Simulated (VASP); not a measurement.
# ZrH (P4_2/mmc) in VASP: further runs, part 2 of 2

VASP 6.6.1.

## 3. Electric field gradients, PBE

Contents of INCAR:

```
  ALGO = Normal
  EDIFF = 1E-8
  ENCUT = 520
  GGA = PE
  ISIF = 2
  ISMEAR = -1
  LASPH = True
  LCHARG = False
  LEFG = True
  LREAL = False
  LWAVE = False
  NBANDS = 21
  NELM = 100
  PREC = Accurate
  SIGMA = 0.02
```

Contents of KPOINTS:

```
k-points
0
Gamma
  9 9 6
```

Contents of POSCAR:

```
ZrH
1.0
    3.2427916985      0.0000000000      0.0000000000
    0.0000000000      3.2427916985      0.0000000000
    0.0000000000      0.0000000000      4.9480000000
Zr H
2 2
Direct
    0.0000000000      0.5000000000      0.0000000000
    0.5000000000      0.0000000000      0.5000000000
    0.0000000000      0.0000000000      0.7500000000
    0.0000000000      0.0000000000      0.2500000000
```

Potentials or basis: VASP PAW PBE potentials, release 64 (Zr_sv, H).

Launch:

```
cat potpaw_PBE.64/Zr_sv/POTCAR potpaw_PBE.64/H/POTCAR > POTCAR
mpirun -np 1 vasp_std > vasp.out
```

OUTCAR:

```text
EDIFF = 1E-8
   ENCUT = 520
   GGA = PE
   ISIF = 2
   ISMEAR = -1
   LASPH = True
   LREAL = False
   NELM = 100
   PREC = Accurate

 ion  position               nearest neighbor table
   1  0.000  0.500  0.000-   3 2.04   4 2.04   3 2.04   4 2.04   2 3.37   2 3.37   2 3.37   2 3.37
                             2 3.37   2 3.37   2 3.37   2 3.37
   2  0.500  0.000  0.500-   3 2.04   4 2.04   3 2.04   4 2.04   1 3.37   1 3.37   1 3.37   1 3.37
                             1 3.37   1 3.37   1 3.37   1 3.37
   3  0.000  0.000  0.750-   1 2.04   2 2.04   1 2.04   2 2.04
   4  0.000  0.000  0.250-   1 2.04   2 2.04   1 2.04   2 2.04

  LATTYP: Found a simple tetragonal cell.
 ALAT       =     3.2427916985
 C/A-ratio  =     1.5258457712

  Lattice vectors:

 A1 = (   3.2427916985,   0.0000000000,   0.0000000000)
 A2 = (   0.0000000000,   3.2427916985,   0.0000000000)
 A3 = (   0.0000000000,   0.0000000000,   4.9480000000)

Analysis of symmetry for initial positions (statically):
=====================================================================
 Subroutine PRICEL returns:
 Original cell was already a primitive cell.
[... 783 lines left out ...]
      1.62140      0.00000      2.47400         0.000000     -0.000000      0.000000
      0.00000      0.00000      3.71100         0.000000      0.000000      0.000000
      0.00000      0.00000      1.23700        -0.000000     -0.000000     -0.000000
 -----------------------------------------------------------------------------------
    total drift:                                0.000000      0.000000     -0.000000

  FREE ENERGIE OF THE ION-ELECTRON SYSTEM (eV)
  ---------------------------------------------------
  free  energy   TOTEN  =       -25.5252527490 eV

  energy  without entropy=      -25.5226547416  energy(sigma->0) =      -25.52395375

 Electric field gradients (V/A^2)
---------------------------------------------------------------------
 ion       V_xx      V_yy      V_zz      V_xy      V_xz      V_yz
---------------------------------------------------------------------
   1      77.904   -42.359   -35.545    -0.000     0.000    -0.000
   2     -42.359    77.904   -35.545     0.000     0.000    -0.000
   3      -0.425    -0.425     0.849    -0.000     0.000     0.000
   4      -0.425    -0.425     0.849    -0.000     0.000    -0.000
---------------------------------------------------------------------

 Electric field gradients after diagonalization (V/A^2)
 (convention: |V_zz| > |V_xx| > |V_yy|)
----------------------------------------------------------------------
 ion       V_xx      V_yy      V_zz     asymmetry (V_yy - V_xx)/ V_zz
----------------------------------------------------------------------
   1     -42.359   -35.545    77.904       0.087
   2     -42.359   -35.545    77.904       0.087
   3      -0.425    -0.425     0.849       0.000
   4      -0.425    -0.425     0.849       0.000
----------------------------------------------------------------------

           NMR quadrupolar parameters

 Cq : quadrupolar parameter    Cq=e*Q*V_zz/h
 eta: asymmetry parameters     (V_yy - V_xx)/ V_zz
 Q  : nuclear electric quadrupole moment in mb (millibarn)
----------------------------------------------------------------------
 ion       Cq(MHz)       eta       Q (mb)
----------------------------------------------------------------------
   1       0.188       0.087       1.000
   2       0.188       0.087       1.000
   3       0.002       0.000       1.000
   4       0.002       0.000       1.000
----------------------------------------------------------------------
```

OSZICAR:

```text
N       E                     dE             d eps       ncg     rms          rms(c)
DAV:   1     0.216754678202E+03    0.21675E+03   -0.13976E+04  2520   0.122E+03
DAV:   2    -0.104558455090E+02   -0.22721E+03   -0.22176E+03  2846   0.355E+02
DAV:   3    -0.272044904753E+02   -0.16749E+02   -0.16593E+02  4785   0.703E+01
DAV:   4    -0.275809023397E+02   -0.37641E+00   -0.37601E+00  3037   0.116E+01
DAV:   5    -0.275923144691E+02   -0.11412E-01   -0.11411E-01  3941   0.133E+00    0.194E+01
DAV:   6    -0.258255799481E+02    0.17667E+01   -0.25367E+00  2884   0.103E+01    0.738E+00
DAV:   7    -0.255126247933E+02    0.31296E+00   -0.13895E+00  3483   0.663E+00    0.115E+00
DAV:   8    -0.255247740299E+02   -0.12149E-01   -0.14031E-01  3263   0.203E+00    0.581E-01
DAV:   9    -0.255255341311E+02   -0.76010E-03   -0.70723E-03  3364   0.652E-01    0.111E-01
DAV:  10    -0.255252606532E+02    0.27348E-03   -0.39872E-04  3073   0.111E-01    0.522E-02
DAV:  11    -0.255252541101E+02    0.65431E-05   -0.42018E-05  3143   0.508E-02    0.580E-03
DAV:  12    -0.255252536723E+02    0.43777E-06   -0.28691E-06  3777   0.973E-03    0.236E-03
DAV:  13    -0.255252529077E+02    0.76462E-06   -0.18654E-07  3247   0.221E-03    0.187E-03
DAV:  14    -0.255252527488E+02    0.15897E-06   -0.26201E-08  2385   0.154E-03    0.246E-04
DAV:  15    -0.255252527490E+02   -0.24011E-09   -0.22965E-09  1785   0.465E-04
   1 F= -.25525253E+02 E0= -.25523954E+02  d E =-.259801E-02
```

Wall time 51 s (1 thread of Intel Xeon Platinum 8488C (Sapphire Rapids), shared host); peak memory 0.19 GiB.

What came out:

| Property | Result |
| --- | --- |
| Free energy | -25.5253 eV |
| Pressure | 1.0 GPa |
| Band gap on the k mesh | none (metal or under the smearing width) |

Stress tensor (GPa, compression positive):
```
0.58 0.00 0.00
0.00 0.58 0.00
0.00 0.00 1.99
```

Levels at points of the mesh, in eV from the Fermi level:
```csv
k point,band 9,band 10,band 11,band 12,band 13,band 14,band 15,band 16,band 17,band 18
"(0.00, 0.00, 0.00)",-8.52,-3.55,-2.99,-2.89,0.06,0.69,0.69,2.30,3.34,4.53
"(0.00, 0.00, 0.50)",-6.74,-6.74,-1.73,-1.73,0.05,0.05,1.80,1.80,2.36,2.36
```

Electric field gradients, principal values (V/Å²):
```csv
atom,Vxx,Vyy,Vzz
1 Zr,-35.545,-42.359,77.904
2 Zr,-35.545,-42.359,77.904
3 H,-0.425,-0.425,0.849
4 H,-0.425,-0.425,0.849
```

## 4. Electric field gradients, PBE

Contents of INCAR:

```
PREC = Accurate
ENCUT = 520
EDIFF = 1E-8
ISMEAR = -1
SIGMA = 0.02
LREAL = F
LASPH = T
NELM = 100
ALGO = Normal
ISIF = 2
LWAVE = F
LCHARG = F
GGA = PE
LEFG = T
NBANDS = 21
```

Contents of KPOINTS:

```
Automatic mesh
0
Gamma
  9 9 6
```

POSCAR is that of step 3.

Potentials or basis: VASP PAW PBE potentials, release 64 (Zr_sv, H).

Launch:

```
cat potpaw_PBE.64/Zr_sv/POTCAR potpaw_PBE.64/H/POTCAR > POTCAR
mpirun -np 1 vasp_std > vasp.out
```

OUTCAR:

```text
PREC = Accurate
   ENCUT = 520
   EDIFF = 1E-8
   ISMEAR = -1
   LREAL = F
   LASPH = T
   NELM = 100
   ISIF = 2
   GGA = PE

 ion  position               nearest neighbor table
   1  0.000  0.500  0.000-   3 2.04   4 2.04   3 2.04   4 2.04   2 3.37   2 3.37   2 3.37   2 3.37
                             2 3.37   2 3.37   2 3.37   2 3.37
   2  0.500  0.000  0.500-   3 2.04   4 2.04   3 2.04   4 2.04   1 3.37   1 3.37   1 3.37   1 3.37
                             1 3.37   1 3.37   1 3.37   1 3.37
   3  0.000  0.000  0.750-   1 2.04   2 2.04   1 2.04   2 2.04
   4  0.000  0.000  0.250-   1 2.04   2 2.04   1 2.04   2 2.04

  LATTYP: Found a simple tetragonal cell.
 ALAT       =     3.2427916985
 C/A-ratio  =     1.5258457712

  Lattice vectors:

 A1 = (   3.2427916985,   0.0000000000,   0.0000000000)
 A2 = (   0.0000000000,   3.2427916985,   0.0000000000)
 A3 = (   0.0000000000,   0.0000000000,   4.9480000000)

Analysis of symmetry for initial positions (statically):
=====================================================================
[... 784 lines left out ...]
      0.00000      1.62140      0.00000         0.000000     -0.000000      0.000000
      1.62140      0.00000      2.47400         0.000000     -0.000000      0.000000
      0.00000      0.00000      3.71100         0.000000      0.000000      0.000000
      0.00000      0.00000      1.23700        -0.000000     -0.000000     -0.000000
 -----------------------------------------------------------------------------------
    total drift:                                0.000000      0.000000     -0.000000

  FREE ENERGIE OF THE ION-ELECTRON SYSTEM (eV)
  ---------------------------------------------------
  free  energy   TOTEN  =       -25.5252527490 eV

  energy  without entropy=      -25.5226547416  energy(sigma->0) =      -25.52395375

 Electric field gradients (V/A^2)
---------------------------------------------------------------------
 ion       V_xx      V_yy      V_zz      V_xy      V_xz      V_yz
---------------------------------------------------------------------
   1      77.904   -42.359   -35.545    -0.000     0.000    -0.000
   2     -42.359    77.904   -35.545     0.000     0.000    -0.000
   3      -0.425    -0.425     0.849    -0.000     0.000     0.000
   4      -0.425    -0.425     0.849    -0.000     0.000    -0.000
---------------------------------------------------------------------

 Electric field gradients after diagonalization (V/A^2)
 (convention: |V_zz| > |V_xx| > |V_yy|)
----------------------------------------------------------------------
 ion       V_xx      V_yy      V_zz     asymmetry (V_yy - V_xx)/ V_zz
----------------------------------------------------------------------
   1     -42.359   -35.545    77.904       0.087
   2     -42.359   -35.545    77.904       0.087
   3      -0.425    -0.425     0.849       0.000
   4      -0.425    -0.425     0.849       0.000
----------------------------------------------------------------------

           NMR quadrupolar parameters

 Cq : quadrupolar parameter    Cq=e*Q*V_zz/h
 eta: asymmetry parameters     (V_yy - V_xx)/ V_zz
 Q  : nuclear electric quadrupole moment in mb (millibarn)
----------------------------------------------------------------------
 ion       Cq(MHz)       eta       Q (mb)
----------------------------------------------------------------------
   1       0.188       0.087       1.000
   2       0.188       0.087       1.000
   3       0.002       0.000       1.000
   4       0.002       0.000       1.000
----------------------------------------------------------------------
```

OSZICAR:

```text
N       E                     dE             d eps       ncg     rms          rms(c)
DAV:   1     0.216754678202E+03    0.21675E+03   -0.13976E+04  2520   0.122E+03
DAV:   2    -0.104558455090E+02   -0.22721E+03   -0.22176E+03  2846   0.355E+02
DAV:   3    -0.272044904753E+02   -0.16749E+02   -0.16593E+02  4785   0.703E+01
DAV:   4    -0.275809023397E+02   -0.37641E+00   -0.37601E+00  3037   0.116E+01
DAV:   5    -0.275923144691E+02   -0.11412E-01   -0.11411E-01  3941   0.133E+00    0.194E+01
DAV:   6    -0.258255799481E+02    0.17667E+01   -0.25367E+00  2884   0.103E+01    0.738E+00
DAV:   7    -0.255126247933E+02    0.31296E+00   -0.13895E+00  3483   0.663E+00    0.115E+00
DAV:   8    -0.255247740299E+02   -0.12149E-01   -0.14031E-01  3263   0.203E+00    0.581E-01
DAV:   9    -0.255255341311E+02   -0.76010E-03   -0.70723E-03  3364   0.652E-01    0.111E-01
DAV:  10    -0.255252606532E+02    0.27348E-03   -0.39872E-04  3073   0.111E-01    0.522E-02
DAV:  11    -0.255252541101E+02    0.65431E-05   -0.42018E-05  3143   0.508E-02    0.580E-03
DAV:  12    -0.255252536723E+02    0.43777E-06   -0.28691E-06  3777   0.973E-03    0.236E-03
DAV:  13    -0.255252529077E+02    0.76462E-06   -0.18654E-07  3247   0.221E-03    0.187E-03
DAV:  14    -0.255252527488E+02    0.15897E-06   -0.26201E-08  2385   0.154E-03    0.246E-04
DAV:  15    -0.255252527490E+02   -0.24011E-09   -0.22965E-09  1785   0.465E-04
   1 F= -.25525253E+02 E0= -.25523954E+02  d E =-.259801E-02
```

stdout:

```text
POSCAR found type information on POSCAR ZrH
 POSCAR found :  2 types and       4 ions
 scaLAPACK will be used
 LDA part: xc-table for (Slater+PW92), standard interpolation
 POSCAR, INCAR and KPOINTS ok, starting setup
 FFT: planning ... GRIDC
 FFT: planning ... GRID_SOFT
 FFT: planning ... GRID
 WAVECAR not read
 entering main loop
ion   1

ion   2

ion   3

ion   4
```

Run time: 45 s. Hardware: 1 thread of Intel Xeon Platinum 8488C (Sapphire Rapids), shared host; peak memory 0.19 GiB.

What came out:

```yaml
Free_energy: -25.5253 eV
Pressure: 1.0 GPa
Band_gap_on_the_k_mesh: none (metal or under the smearing width)
```

Levels at points of the mesh, in eV from the Fermi level:
| k point | band 9 | band 10 | band 11 | band 12 | band 13 | band 14 | band 15 | band 16 | band 17 | band 18 |
| --- | --- | --- | --- | --- | --- | --- | --- | --- | --- | --- |
| (0.00, 0.00, 0.00) | -8.52 | -3.55 | -2.99 | -2.89 | 0.06 | 0.69 | 0.69 | 2.30 | 3.34 | 4.53 |
| (0.00, 0.00, 0.50) | -6.74 | -6.74 | -1.73 | -1.73 | 0.05 | 0.05 | 1.80 | 1.80 | 2.36 | 2.36 |

Electric field gradients, principal values (V/Å²):
| atom | Vxx | Vyy | Vzz |
| --- | --- | --- | --- |
| 1 Zr | -35.545 | -42.359 | 77.904 |
| 2 Zr | -35.545 | -42.359 | 77.904 |
| 3 H | -0.425 | -0.425 | 0.849 |
| 4 H | -0.425 | -0.425 | 0.849 |
